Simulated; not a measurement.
The system is ZnO.

```
Zn O
1.0
     3.28797    0.00000    0.00000
    -1.64398    2.84746    0.00000
     0.00000    0.00000    7.13044
Zn O
2 2
Direct
  0.00000 0.00000 0.25000
  0.00000 0.00000 0.75000
  0.66667 0.33333 0.75000
  0.33333 0.66667 0.25000
```

Measurements of this composition are mostly on another form, of space group No. 186.

Base run:

- Program: an electronic-structure code
- Functional: LDA
- Potentials or basis: all-electron LAPW, scalar-relativistic
- Cutoff: 431 eV (chosen from the basis error)
- Basis error allowed: 0.002 eV/atom
- k mesh: 9 × 9 × 4
- Occupations: fermi-dirac, width 0.05 eV
- Spin: no spin polarisation

Its results: band gap on the k mesh 0.76 eV, direct; pressure -8.1 GPa.

**Question.** The run is repeated on the same cell with these changes: functional from LDA to r2SCAN. What comes out?

**Answer.** Band gap on the k mesh 1.15 eV, direct; pressure -4.4 GPa.

r2SCAN gives the wider gap, since meta-GGAs in the generalised Kohn-Sham scheme recover part of the derivative discontinuity.

Wall times with 4 atoms in the input: LDA band structure, 34 s; r2SCAN band structure, 37 s. They ran on 2 threads of Arm Neoverse V1. Each time covers all that its run computed. The hosts were shared, and the program was a development build.
